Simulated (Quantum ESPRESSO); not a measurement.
The system is TaCuN2.

```
Ta Cu N
1.0
     1.56800    0.90529    5.81267
    -1.56800    0.90529    5.81267
     0.00000   -1.81057    5.81267
Ta Cu N
1 1 2
Direct
  0.50000 0.50000 0.50000
  0.00000 0.00000 0.00000
  0.88100 0.88100 0.88100
  0.11900 0.11900 0.11900
```

Base run:

```yaml
Program: Quantum ESPRESSO 7.5
Functional: PBEsol
Potentials_or_basis: GBRV 1.5 PBEsol
Cutoff: 762 eV
Density_cutoff: 6095 eV
k_mesh: 10 × 10 × 10
Occupations: fermi-dirac, width 0.05 eV
Spin: no spin polarisation
```

Its results: band gap on the k mesh 0.95 eV, indirect (least direct gap 1.38 eV); pressure 17.9 GPa; largest force 6.454 eV/Å.

Q: The run is repeated on the same cell with these changes: functional from PBEsol to LDA; potentials or basis from GBRV 1.5 PBEsol to GBRV 1.5 LDA. What comes out?

A: Band gap on the k mesh 0.94 eV, indirect (least direct gap 1.37 eV); pressure 13.0 GPa; largest force 6.358 eV/Å.

Caveats: spin-orbit coupling is left out, which moves the levels of the heavy elements; the mesh misses the band edges, which the band path finds closer together; forces of over 1 eV/Å show positions far from the minimum, so gaps and moduli don't describe the material at rest; so large a pressure means that the cell lies far from this level's equilibrium, or that cutoff or potentials fall short (some runs).

Wall-clock times with 4 atoms in the input: PBEsol band structure, 6.4 min; LDA band structure, 6.4 min. They ran on 2 MPI ranks of Arm Neoverse V1. Each time covers all that its run computed. The hosts were shared with other jobs, which can slow a run.
